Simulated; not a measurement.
The system is VSe2.

```
Se V
1.0
     3.35500    0.00000    0.00000
    -1.67750    2.90552    0.00000
     0.00000    0.00000    6.13400
Se V
2 1
Direct
  0.66667 0.33333 0.75000
  0.33333 0.66667 0.25000
  0.00000 0.00000 0.00000
```

```yaml
Program: an electronic-structure code
Task: relaxation of cell and atoms
Functional: PBE
Potentials_or_basis: built-in PAW
Cutoff: "420 eV (not typed: the program's choice for these potentials)"
k_mesh: 9 × 9 × 5
Occupations: fermi-dirac, width 0.05 eV
Spin: collinear spin, ferromagnetic start
Starting_moments: "[0.0, 0.0, 2.0] μB"
```

At the start: volume 19.93 Å³/atom.

Where does the relaxation end?

It ends after 11 steps and the volume is 22.82 Å³/atom (+14.5 %); space group P-3m1 (No. 164, to 0.05 Å); moment 0.66 μB per cell.

The path:
```csv
step,energy change (eV),largest force (eV/Å),volume (Å³)
1,0.0000,0.3585,59.79
2,-0.0329,0.0593,62.57
3,-0.0389,0.0365,64.72
4,-0.0415,0.0034,65.50
5,-0.0415,0.0018,65.67
6,-0.0448,0.0006,65.67
7,-0.0457,0.0067,66.59
8,-0.0461,0.0119,67.81
9,-0.0461,0.0032,68.08
10,-0.0460,0.0016,68.46
11,-0.0466,0.0012,68.46
```

Final structure:
```
Se V
1.0
     3.34812    0.00000    0.00000
    -1.67406    2.89955    0.00000
     0.00000    0.00000    7.05202
Se V
2 1
Direct
  0.66667 0.33333 0.77677
  0.33333 0.66667 0.22323
  0.00000 0.00000 0.00000
```

Caveat: the plane-wave basis is chosen anew once the cell has moved, so the energies of steps on either side of that aren't comparable; this functional lacks dispersion, which binds the layers, so the pressure and a relaxed spacing across them are unreliable; the volume moved by +14 % from the deposited cell, more than functionals usually miss.

The PBE cell relaxation behind this (3 atoms in its input) took 39 s of wall time on 2 threads of Intel Xeon 6975P-C (Granite Rapids), with a peak memory of 0.53 GiB. Command: `dft run input.yaml --threads 2 --pin off --max-ram 5632MiB --backend cpu --events-out ev --progress --plain --runs-dir out`. The host was shared, and the program was a development build.
